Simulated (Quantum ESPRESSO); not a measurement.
Wanted: the native input for a Quantum ESPRESSO 7.5 run.

| Property | Result |
| --- | --- |
| Task | work function |
| Functional | PBE |
| Potentials or basis | PseudoDojo 0.4.1 SR PBE standard |
| Cutoff | 1197 eV |
| Density cutoff | 4789 eV |
| k mesh | 11 × 11 × 1 |
| Occupations | fermi-dirac, width 0.05 eV |
| Spin | no spin polarisation |
| Boundary across the vacuum | none |
| Mixing mode | local-TF |
| Mixing beta | 0.3 |
| Most SCF iterations | 150 |
| SCF threshold | 5e-09 Ry |

Slab: Ir3Rh2, a slab with vacuum.

```
Ir Rh
1.0
     2.70885    0.00000    0.00000
    -1.35443    2.34593    0.00000
     0.00000    0.00000   23.83598
Ir Rh
3 2
Direct
  0.66667 0.33333 0.31465
  0.33333 0.66667 0.50000
  0.00000 0.00000 0.68535
  0.00000 0.00000 0.40733
  0.66667 0.33333 0.59267
```

These files were run (other wordings do the same):

pw.in

```
&CONTROL
  calculation = 'scf'
  prefix = 'pwscf'
  outdir = './tmp'
  pseudo_dir = './pseudo'
  tprnfor = .true.
  disk_io = 'low'
/
&SYSTEM
  ibrav = 0
  celldm(1) = 8
  nat = 5
  ntyp = 2
  ecutwfc = 88
  nbnd = 55
  occupations = 'smearing'
  smearing = 'fd'
  degauss = 0.00367493
/
&ELECTRONS
  conv_thr = 5d-09
  electron_maxstep = 150
  mixing_beta = 0.3
  mixing_mode = 'local-TF'
/
ATOMIC_SPECIES
Ir   192.2170 Ir.upf
Rh   102.9055 Rh.upf
CELL_PARAMETERS alat
  0.6398731169407  -0.0000000000000   0.0000000000000
 -0.3199365584619   0.5541463744645   0.0000000000000
  0.0000000000000   0.0000000000000   5.6304348320588
ATOMIC_POSITIONS crystal
Ir     0.6666666667    0.3333333333    0.3146503413
Rh     0.0000000000    0.0000000000    0.4073251707
Ir     0.3333333333    0.6666666667    0.5000000000
Rh     0.6666666666    0.3333333333    0.5926748293
Ir     0.0000000000    0.0000000000    0.6853496587
K_POINTS automatic
11 11 1 0 0 0
```

pp_density.in

```
&INPUTPP
  prefix = 'pwscf'
  outdir = './tmp'
  filplot = 'density.dat'
  plot_num = 0
/
&PLOT
  nfile = 1
  filepp(1) = 'density.dat'
  iflag = 3
  output_format = 6
  fileout = 'density.cube'
/
```

pp_potential.in

```
&INPUTPP
  prefix = 'pwscf'
  outdir = './tmp'
  filplot = 'potential.dat'
  plot_num = 11
/
&PLOT
  nfile = 1
  filepp(1) = 'potential.dat'
  iflag = 3
  output_format = 6
  fileout = 'potential.cube'
/
```

pp_elf.in

```
&INPUTPP
  prefix = 'pwscf'
  outdir = './tmp'
  filplot = 'elf.dat'
  plot_num = 8
/
&PLOT
  nfile = 1
  filepp(1) = 'elf.dat'
  iflag = 3
  output_format = 6
  fileout = 'elf.cube'
/
```

Potentials or basis: PseudoDojo 0.4.1 SR PBE standard.

Run with:

```sh
$ OMP_NUM_THREADS=1 pw.x -in pw.in > pw.out
$ OMP_NUM_THREADS=1 pp.x -in pp_density.in > pp_density.out
$ OMP_NUM_THREADS=1 pp.x -in pp_potential.in > pp_potential.out
$ OMP_NUM_THREADS=1 pp.x -in pp_elf.in > pp_elf.out
```

Results of the run:

```json
{
 "Largest force": "0.251 eV/Å",
 "Band gap on the k mesh": "none (metal or under the smearing width)",
 "Work function of the upper face": "5.54 eV",
 "Work function of the lower face": "5.54 eV"
}
```

Run time: 3.9 min on 1 thread of Intel(R) Xeon(R) 6975P-C (Granite Rapids) (shared host), peak memory 0.39 GiB.
